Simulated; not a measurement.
**NMR crystallography of LiH₃O₂: given against relaxed positions**

Start: a COD entry (perhaps calculated rather than measured), taken as it stands.

```
Li H O
1.0
     3.70765   -4.15270    0.00000
     3.70765    4.15270    0.00000
    -1.09836    0.00000    3.00027
Li H O
2 6 4
Direct
  0.65210 0.34790 0.50000
  0.34790 0.65210 0.50000
  0.26530 0.26530 0.67370
  0.73470 0.73470 0.32630
  0.97862 0.24390 0.13890
  0.75610 0.02138 0.86110
  0.02138 0.75610 0.86110
  0.24390 0.97862 0.13890
  0.28600 0.28600 0.39590
  0.71400 0.71400 0.60410
  0.79332 0.20668 0.00000
  0.20668 0.79332 0.00000
```

Sites (sets of like atoms) are named by element and the number of their first atom in this list.

Level of theory: DFT, PBE, plane waves and PAW, scalar-relativistic, 420 eV cutoff, Γ-centred 4×4×7 k-points, Fermi–Dirac smearing 0.02 eV.

The largest force at the start is 1.2 eV/Å. Relaxing the ions at fixed cell moves them by 0.040 Å at most (atom 9, O) and 0.022 Å rms.

| site | atom | moved (Å) | first shell before | first shell after | V_zz before (10²¹ V/m²) | η before |
| --- | --- | --- | --- | --- | --- | --- |
| Li | 1 | 0.010 | 4 O at 1.97–1.98 Å | 4 O at 1.97–1.98 Å | 0.083 | 0.53 |
| H3 | 3 | 0.026 | 1 O at 0.95 Å | 1 O at 0.98 Å | 4.93 | 0.01 |
| H5 | 5 | 0.017 | 1 O at 1.00 Å | 1 O at 1.02 Å | 2.70 | 0.12 |
| O9 | 9 | 0.040 | 1 H at 0.95 Å, 2 Li at 1.97 Å; also 2 H at 1.68 Å | 1 H at 0.98 Å, 2 Li at 1.98 Å; also 2 H at 1.66 Å | 12.07 | 0.02 |
| O11 | 11 | 0.004 | 2 H at 1.00 Å, 2 Li at 1.98 Å | 2 H at 1.02 Å, 2 Li at 1.97 Å | -11.10 | 0.85 |

Question: How do the gradients change?

Answer: 

```
site  atom  V_zz after  η after  change of V_zz
  Li     1      -0.063     0.92               –
  H3     3        4.15     0.01           -0.78
  H5     5        2.36     0.13           -0.34
  O9     9       12.48     0.02           +0.41
 O11    11      -11.01     0.83           +0.09
```

The largest change of V_zz along a kept axis is on H3, from 4.93 to 4.15. In per cent, |V_zz| changes by -16 to -13 on H, -1 to +3 on O (all sites that start above 0.5). On Li the largest principal value lies along another axis in the second run, so the two V_zz can't be compared directly. The bond to hydrogen gets longer (H–O from 0.95 to 0.98 Å), and the gradient at hydrogen falls steeply with it.

With these PAW files V_zz is typically within 2 to 3 % of all-electron values, but misses above 10 % occur on Li. The lattice is static: at room temperature water may turn and average the couplings of its hydrogen.
Before: At this cell the principal stresses reach 5 GPa in size with PBE, which can matter for small gradients.

Run times: of two timed runs behind this (inputs of 12 atoms), the shorter needed 7.2 s of wall time and the longer 22 s, on one thread of Arm Neoverse V2. Launch command: `dft run input.yaml --threads 1 --pin off --max-ram 2560MiB --backend cpu --events-out ev --progress --plain --runs-dir out`. The hosts were shared with other jobs. The program was a development build.
